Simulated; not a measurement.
Sc2Si2O7 (C2/m) from a database of computed structures, relaxed with r2SCAN. The symmetry is C2/m (No. 12, monoclinic); conventional cell a = 6.514 Å, b = 8.499 Å, c = 4.688 Å, β = 102.8°, 11.50 Å³ an atom. Sc is surrounded by 6 O at 2.09–2.19 Å; Si is surrounded by 4 O at 1.61–1.63 Å; O is surrounded by 1 Si at 1.63 Å and 2 Sc at 2.09–2.19 Å; O is surrounded by 2 Si at 1.61 Å; O is surrounded by 1 Si at 1.63 Å and 2 Sc at 2.10 Å.

```
CELL_PARAMETERS angstrom
3.25691 -4.24929 -0.00197
3.25691 4.24929 -0.00197
-1.03567 0.00000 4.57227
ATOMIC_POSITIONS crystal
Sc 0.30969 0.69031 0.00000
Sc 0.69031 0.30969 0.00000
Si 0.22396 0.22396 0.40806
Si 0.77604 0.77604 0.59194
O 0.92159 0.60647 0.78679
O 0.39353 0.07841 0.21321
O 0.07841 0.39353 0.21321
O 0.60647 0.92159 0.78679
O 0.00000 0.00000 0.50000
O 0.60612 0.60612 0.27950
O 0.39388 0.39388 0.72050
```

The questions ask for values computed with an electronic-structure code on this geometry. No spin polarisation and no zero-point or thermal motion.

Given (6×6×6 mesh): The r2SCAN gap is indirect, 4.95 eV (Γ to Y), below the direct gap of 5.13 eV at Y.

Problem. Estimate the gap with PBE on 6×6×6.

Solution. With PBE the valence top lies at Γ and the conduction bottom at Y, 4.41 eV higher; the smallest vertical gap, at Y, is 4.59 eV. The gap differs by -0.54 eV from r2SCAN's.

Problem. How does the gap change from r2SCAN to HSE06 (4×4×4)?

Solution. With HSE06 the valence top lies at Γ and the conduction bottom at Y, 6.39 eV higher; the smallest vertical gap, at Y, is 6.58 eV. The gap differs by +1.44 eV from r2SCAN's.

Problem. How strongly does the crystal screen a field with clamped ions (r2SCAN)?

Solution. The clamped-ion dielectric constant comes out as a tensor with principal values 3.18, 3.37, 3.46. Born charges, averaged over directions: Sc +3.71, Si +3.64, O -2.17 to -1.99 e. The program notes that the ground state's band table doesn't vouch for all the bands that the response reads.

Problem. What do these levels agree on?

Solution. r2SCAN covers 27 % of the step from PBE to HSE06. All these functionals give a gap of the same kind, indirect.

The meshes of the hybrids are coarse, so their gaps aren't converged to the digits shown.

Run times: 7 timed runs behind this (inputs of 11 atoms) took 7.9 to 50 s of wall time each (median 43 s), on one NVIDIA H100 GPU, with 2 threads of AMD EPYC 7R13 (Zen 3). For example: r2SCAN single point, 7.9 s; PBE band structure, 11 s; r2SCAN relaxation, 20 s; PBE relaxation, 43 s; HSE06 single point, 50 s. The times give a sense of scale, and aren't a controlled comparison. The hosts were shared with other jobs. The program was a development build.
